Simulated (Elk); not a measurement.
An Elk run on ScRu with settings drawn from a wide range, so not all are converged; totals and levels move with the basis, and no second program has checked them. The calculation used DFT, Wu-Cohen GGA, all-electron APW+lo, Dirac cores, scalar-relativistic bands with second-variational spin-orbit coupling (Elk 11.2.3 with local patches). Elk's input is in atomic units.

Command: `OMP_NUM_THREADS=1 elk` The run took 0.02 s on 1 thread of Arm Neoverse V1 (shared host), peak memory 0.04 GiB.

```
tasks
  0
  110
  115
  195
  33
  43
  53

xctype
  26

rgkmax
  7.5

gmaxvr
  10

lmaxapw
  8

lmaxo
  5

lmaxi
  3

nrmtscf
  2.5

nempty
  8

epspot
  1e-05

epsengy
  1e-05

maxscl
  100

swidth
  0.008

stype
  1

lradstp
  2

mixtype
  1

hmaxvr
  6

tforce
  .true.

lorbcnd
  .true.

spinorb
  .true.

sppath
  './'

avec
  6.05279277718 0.00000000000 0.00000000000
  0.00000000000 6.05279277718 0.00000000000
  0.00000000000 0.00000000000 6.05279277718

atoms
  2
  'Sc.in'
  1
  0.500000000000 0.500000000000 0.500000000000   0.000 0.000 0.000
  'Ru.in'
  1
  0.000000000000 0.000000000000 0.000000000000   0.000 0.000 0.000

ngridk
  10 10 10

plot3d
  0 0 0
  1 0 0
  0 1 0
  0 0 1
  17 17 17
```

Muffin-tin radii in the species files: Sc 2.32, Ru 2.51 bohr.

The cell comes from COD entry 1523180, which wasn't checked; take it as a given geometry.

Question: What does the run give?

Answer: It refused before any iteration.
```
Error(init0): requested spin-polarised run with spin-unpolarised
 exchange-correlation functional
```
